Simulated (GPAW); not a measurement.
Runs of GPAW 26.7.0 on TiNi. Symmetry: Pm-3m, No. 221, cubic system. Conventional cell: a = 2.988 Å, b = 2.988 Å, c = 2.988 Å, α = 90.00°, β = 90.00°, γ = 90.00°. Ni (site symmetry m-3m) is surrounded by 8 Ti at 2.59 Å. Ti (site symmetry m-3m) is surrounded by 8 Ni at 2.59 Å. The cell comes from a database or a generator and needn't be the stable form of this composition.

```tsv
level	gap on the mesh (eV)	pressure (GPa)	moment (μB)	relaxed volume (Å³/atom)
PBEsol+D3(BJ)	none	0.0	0.00	12.67
PBEsol+D4	none	0.1	0.00	(a)
PBEsol+D3(BJ)+ATM	none	0.0	0.00	(b)
PBEsol	none	0.0	0.00	13.14
PBEsol+D3	none	0.0	0.00	12.75
```

Alike in all rows: task relaxation of cell and atoms; potentials or basis PAW data sets generated in the run's folder for this functional, pw; spin collinear, ferromagnetic start; cell relaxed; k mesh 9 × 9 × 9; cutoff (eV) 600; smearing fermi-dirac 0.05 eV.

Task: Fill in the values left out.

Result: (a) 12.99; (b) 12.77.

Caveats: each step starts from the last one's moments, so a moment once lost doesn't come back; the stock nickel data set gives pressures a few GPa off other programs; the real-space grid changes only in steps as the cell moves; pairwise dispersion overbinds metals, which lowers pressure and volume (some runs).

A gap of «none» marks a metal or a gap under the smearing width.

Timing: 5 timed runs behind this (inputs of 2 atoms) needed 1.9 to 2.5 min of wall time each (median 2.5 min), on one thread of Arm Neoverse V2. Of these: PBEsol cell relaxation, 1.9 min; PBEsol+D4 cell relaxation, 2 min; PBEsol+D3 cell relaxation, 2.5 min; PBEsol+D3(BJ) cell relaxation, 2.5 min. Each time covers all that its run computed. The hosts were shared, so the times are rough.
